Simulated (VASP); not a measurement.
Runs of VASP 6.6.1 on PtS. Symmetry: P4_2/mmc, No. 131, tetragonal system. The conventional cell has a = 3.494 Å, b = 3.494 Å, c = 6.116 Å, α = 90.00°, β = 90.00°, γ = 90.00°. Pt (site symmetry mmm) has 4 S at 2.32 Å as nearest neighbours. Around S (site symmetry -4m2) lie 4 Pt at 2.32 Å. The cell comes from a database or a generator and needn't be the stable form of this composition.

```csv
task,level,potentials or basis,cell,k mesh,cutoff (eV),mesh quality,gap on the mesh (eV),pressure (GPa),relaxed volume (Å³/atom)
relaxation of cell and atoms,PBE+D3(BJ),"VASP PAW PBE potentials, release 64 (Pt, S)",relaxed,10 × 10 × 6,600,not flagged,(a),0.0,18.41
relaxation of cell and atoms,PBEsol,"VASP PAW PBE potentials, release 64 (Pt, S)",relaxed,4 × 4 × 2,600,coarse,0.46,0.0,18.44
relaxation of cell and atoms,PBE,"VASP PAW PBE potentials, release 64 (Pt, S)",relaxed,10 × 10 × 6,600,not flagged,0.36,0.0,19.02
relaxation of cell and atoms,LDA,"VASP PAW LDA potentials, release 64 (Pt, S)",relaxed,10 × 10 × 6,600,not flagged,(c),0.0,17.97
relaxation of cell and atoms,RPBE,"VASP PAW PBE potentials, release 64 (Pt, S)",relaxed,10 × 10 × 6,600,not flagged,(b),0.0,19.44
relaxation of cell and atoms,PBEsol,"VASP PAW PBE potentials, release 64 (Pt, S)",relaxed,10 × 10 × 6,300,not flagged,0.47,0.0,18.23
relaxation of cell and atoms,PBEsol,"VASP PAW PBE potentials, release 64 (Pt, S)",relaxed,10 × 10 × 6,580,not flagged,0.46,0.0,18.31
single point,PBEsol,"VASP PAW PBE potentials, release 64 (Pt, S)",as given,10 × 10 × 6,520,not flagged,0.36,-3.1,-
```

Alike in all rows: no spin polarisation; smearing gaussian 0.02 eV.

Fill in the values left out.

(a) 0.44; (b) 0.32; (c) 0.48.

Caveats: some runs use coarse meshes; spin-orbit coupling is left out, which moves the levels of the heavy elements; the PAW data sets were made with another functional, which shifts forces and pressure a little (some runs); the cutoff is under 1.25 times the usual one of these potentials, so pressure, stress and relaxed cells hold a basis-set (Pulay) error (some runs).

A k mesh can miss the band edges, and the runs leave out spin-orbit coupling on Pt.

Wall time of the runs with 4 atoms in the input: PBEsol single point, 63 s; PBEsol cell relaxation (3 runs), 69 s to 4.2 min each; PBE cell relaxation, 4.1 min; PBE+D3(BJ) cell relaxation, 5 min; LDA cell relaxation, 5.8 min; RPBE cell relaxation, 6.5 min. They ran on one MPI rank of Intel Xeon Platinum 8488C (Sapphire Rapids). Launch command: `mpirun -np 1 vasp_std > vasp.out`. This isn't a like-for-like benchmark. The hosts were shared, so the times are rough.
